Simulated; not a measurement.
**SrAs2Ru2 under changes of volume**

One of the cells (19.871 Å³/atom); the others are scaled copies at fixed shape and fractional positions:

```xyz
5
Lattice="-2.0874 2.0874 5.7005 2.0874 -2.0874 5.7005 2.0874 2.0874 -5.7005" Properties=species:S:1:pos:R:3 pbc="T T T"
Ru    0.0000    2.0874    2.8502
Ru    2.0874    0.0000    2.8502
Sr    0.0000    0.0000    0.0000
As    0.0000    0.0000    4.0676
As    0.0000    0.0000    7.3334
```

The cell is a database's computed one.

```yaml
Program: an electronic-structure code
Functional: PBEsol
Potentials_or_basis: built-in PAW
Cutoff: "420 eV (not typed: the program's choice for these potentials)"
k_mesh: 9 × 9 × 9
Occupations: fermi-dirac, width 0.05 eV
Spin: no spin polarisation
```

```csv
volume (Å³/atom),energy over the lowest point (meV/atom),pressure (GPa),largest force (eV/Å)
18.679,?,?,?
19.076,3.39,2.9,0.609
19.473,0.00,0.0,0.314
19.871,3.34,-2.6,0.045
20.268,12.68,-4.9,0.201
20.666,27.33,-6.9,0.425
21.063,46.71,-8.7,0.630
```

**Question.** What does the run at 18.679 Å³/atom give?

**Answer.** Energy over the lowest point 14.36 meV/atom; pressure 6.1 GPa; largest force 0.932 eV/Å.

Worked out: A Birch-Murnaghan fit of order 3 (a polynomial in V^(-2/3)) to the other rows has its minimum at 19.47 Å³/atom with B0 = V·E''(V) = 133 GPa and B' = 4.8 at fixed shape and positions, which overstates the stiffness. It gives 14.34 meV/atom at 18.679 Å³/atom, against the run's 14.36, and -dE/dV = 6.1 GPa, against 6.1.

Energies are extrapolated to zero smearing.

Caveats: the PAW data sets come from PBE, with cores solved anew for the run's functional, which leaves a small shift of forces and pressure.

Run times: 7 timed runs behind this (PBEsol single point; inputs of 5 atoms) took 9.2 to 13 s of wall time each (median 9.5 s), on 2 threads of Arm Neoverse V2. Launch command: `dft run input.yaml --threads 2 --pin off --max-ram 5632MiB --backend cpu --events-out ev --progress --plain --runs-dir out`. The hosts were shared, and the program was a development build.
